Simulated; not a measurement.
## CaPd: convergence with smearing width

Input of the first run (smearing width 0.3 eV); the others differ in this setting and in those tied to it:

The input input.yaml:

```yaml
crystal:
  lattice:
    - [3.50568548, 0.0, 0.0]
    - [0.0, 3.50568548, 0.0]
    - [0.0, 0.0, 3.50568548]
  atoms:
    - { symbol: Pd, position: [0.5, 0.5, 0.5] }
    - { symbol: Ca, position: [0.0, 0.0, 0.0] }
hamiltonian:
  xc: lda
  pseudopotentials: { kind: paw, level: accurate }
kpoints:
  mp_grid: { grid: [6, 6, 6] }
scf:
  occupations: { method: fermi_dirac, width: 0.3 }
output:
  forces: true
  stress: true
  eigenvalues: true
```

Potentials or basis: built-in PAW earlier set.

Launch:

```sh
$ dft run input.yaml --threads 2 --pin off --max-ram 5632MiB --backend cpu --events-out ev --progress --plain --runs-dir out
```

The cell comes from a database or a generator and needn't be the stable form of this composition.

Hardware: 2 threads of Arm Neoverse V1, with other jobs on the host.

Task: The values tried are 0.3 eV, 0.2 eV, 0.15 eV, 0.1 eV, 0.05 eV, 0.025 eV, 0.01 eV, 0.005 eV, loosest first. From which on does the pressure stay within 0.1 GPa of the tightest run that finished?

Result: From 0.025 eV on.

| smearing width | energy less the tightest run, at zero smearing (meV/atom) | pressure (GPa) | SCF cycles | CPU time (s) | peak memory (GiB) |
| --- | --- | --- | --- | --- | --- |
| 0.3 eV | -3.07 | -4.52 | 11 | 3.6 | 0.32 |
| 0.2 eV | -4.51 | -4.55 | 11 | 2.7 | 0.31 |
| 0.15 eV | -4.60 | -4.53 | 11 | 3.5 | 0.32 |
| 0.1 eV | -3.53 | -4.51 | 9 | 2.2 | 0.31 |
| 0.05 eV | -0.98 | -4.47 | 10 | 2.4 | 0.31 |
| 0.025 eV | -0.04 | -4.42 | 10 | 2.4 | 0.31 |
| 0.01 eV | 0.03 | -4.34 | 10 | 2.4 | 0.31 |
| 0.005 eV | 0.00 | -4.33 | 10 | 2.4 | 0.31 |

Against the tightest run, the energy stays within 1 meV/atom from 0.05 eV on. Narrower smearing needs a denser k mesh, so at a fixed mesh the narrowest width isn't the most accurate. The tightest run that finished is the yardstick and may itself not be fully converged.

Caveat, for the tightest run too: the PAW data sets come from PBE, with cores solved anew for the run's functional, which leaves a small shift of forces and pressure.
